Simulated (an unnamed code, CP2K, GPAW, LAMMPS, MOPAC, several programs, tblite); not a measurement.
# What cheap methods get right for GaAs

GaAs is computed with 12 methods, from the cheapest up to r2SCAN.

Method: no spin polarisation, static lattice; gaps from single points on the cell relaxed beforehand with r²SCAN, in LAMMPS, MOPAC, tblite, CP2K, GPAW, the unnamed code (versions at each run).

1 further run of the same task is left out (set aside as unsound or not needed).

## Step 1: Starting point

Symmetry: P6_3mc, No. 186, hexagonal system. Conventional cell: a = 3.995 Å, b = 3.995 Å, c = 6.583 Å, α = 90.00°, β = 90.00°, γ = 120.00°. Ga (site symmetry 3m) has 4 As at 2.45 to 2.46 Å as nearest neighbours. As (site symmetry 3m) has 4 Ga at 2.45 to 2.46 Å as nearest neighbours.

Structure file:

```xyz
4
Lattice="3.9949 0.0000 0.0000 -1.9975 3.4597 0.0000 0.0000 0.0000 6.5830" Properties=species:S:1:pos:R:3 pbc="T T T"
Ga    0.0000    2.3065    6.5833
Ga    1.9975    1.1532    3.2918
As    0.0000    2.3065    2.4617
As    1.9975    1.1532    5.7533
```

The structure type (database structure) is imposed and need not be the compound's stable one.

**Question.** The methods are GaAs.bop.table, PM6, PM7, GFN1-xTB (tblite), GFN2-xTB (tblite), PBE/DZVP, PBE/single-zeta, PBE/SZV, coarse PBE, GLLB-SC, PBE, r2SCAN. What gap does r2SCAN give on this cell, and which other methods (full PBE left aside) come nearest to r2SCAN and farthest in gap, volume and bulk modulus?

| quantity | value |
| --- | --- |
| r2SCAN | gap 0.97 eV, 22.75 Å³/atom, B₀ 72 GPa |
| gap: nearest and farthest of the other methods | GLLB-SC (+0.01 eV), PM7 (+4.44 eV) |
| volume: nearest and farthest of the other methods | GaAs.bop.table (-0.1 %), PBE/SZV (+8.9 %) |
| bulk modulus: nearest and farthest of the other methods | GaAs.bop.table (+4 %), PM7 (+60 %) |

**Reading.** Among the 8 methods compared for the gap (full PBE left aside), GLLB-SC is nearest to r2SCAN and PM7 farthest. Among the 4 methods compared for the volume (full PBE left aside), GaAs.bop.table is nearest to r2SCAN and PBE/SZV farthest. For the bulk modulus, of the 4 methods compared (full PBE left aside), GaAs.bop.table comes nearest to r2SCAN and PM7 is farthest. A minimal basis or a coarse cutoff and mesh shifts results by its own error, so closeness to r2SCAN can be chance. Cluster runs see only the k-points that fold onto the zone centre, so their gaps can miss the band edges. GLLB-SC is compared with its derivative discontinuity added. PM6 ended in an unphysical state and is left out of the comparison. No volume is given for GFN1-xTB (tblite), GFN2-xTB (tblite), PBE/single-zeta, coarse PBE, which can hide a larger miss. CPU times on this cell: r2SCAN, 49 s. r2SCAN is a yardstick, not the truth: it usually gives gaps below the measured ones.

Hardware used for the timed runs behind this: 1 to 2 threads of Arm Neoverse V1. The hosts were shared with other jobs. The unnamed code was a development build.
